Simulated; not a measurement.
## Equilibrium volume of CsH by functional

```yaml
crystal:
  lattice:
    - [0.00000, 3.19125, 3.19125]
    - [3.19125, 0.00000, 3.19125]
    - [3.19125, 3.19125, 0.00000]
  atoms:
    - { symbol: Cs, position: [0.00000, 0.00000, 0.00000] }
    - { symbol: H, position: [0.50000, 0.50000, 0.50000] }
```

Structure from Materials Project entry mp-1057286 (possibly hypothetical), not relaxed further.

Spin–orbit coupling is left out, though it moves levels of the heavy atoms by tenths of an eV or more.

All-electron LAPW, scalar-relativistic.

Settings: a Γ-centred 7×7×7 k mesh, Fermi–Dirac smearing of 0.02 eV, basis error target 0.5 meV/atom, no spin polarisation.

With r²SCAN, a Birch–Murnaghan fit over five volumes gives V0 = 32.45 Å³/atom, B0 = 9.7 GPa and B0′ = 3.81. At the listed cell (32.50 Å³/atom) the functionals give these pressures:

| functional | P (GPa) |
| --- | --- |
| r²SCAN | -0.01 |
| LDA | -1.27 |
| PBEsol | -0.55 |
| PBE | 0.23 |

Taking the stiffness at this cell, B = B0 + B0′P = 9.6 GPa, to hold for all functionals, estimate each one's zero-pressure volume for this shape.

Murnaghan's form from the cell, V0 = V (1 − B0′P/B)^(−1/B0′), gives PBEsol 30.86, PBE 33.34 Å³/atom, against 32.45 for r²SCAN; in length, PBEsol -1.7 %, PBE +0.9 % from r²SCAN. Each functional's own stiffness differs, by 20 to 30 % at times, and the shifts of volume are uncertain by as much. LDA lies too far from zero pressure for this estimate.

A second PBEsol run at V/V(cell) = 0.96 gives -0.20 GPa. Use both PBEsol points to improve its estimate.

The mean modulus over that step is −ΔP/Δln V = 9 GPa. A Murnaghan curve with the same B0′ through both points has B0 = 10 GPa and V0 = 30.58 Å³/atom, which replaces the first estimate of 30.86.

Cost: 9 timed runs behind this (inputs of 2 atoms) took 1.4 to 7.6 s of wall time each (median 4 s), on one thread of Arm Neoverse V2 (where recorded). Launch command: `dft run input.yaml --threads 1 --pin off --max-ram 2048MiB --backend cpu --events-out ev --progress --plain --runs-dir out`. Some hosts were shared, so the times are rough. The program was a development build.
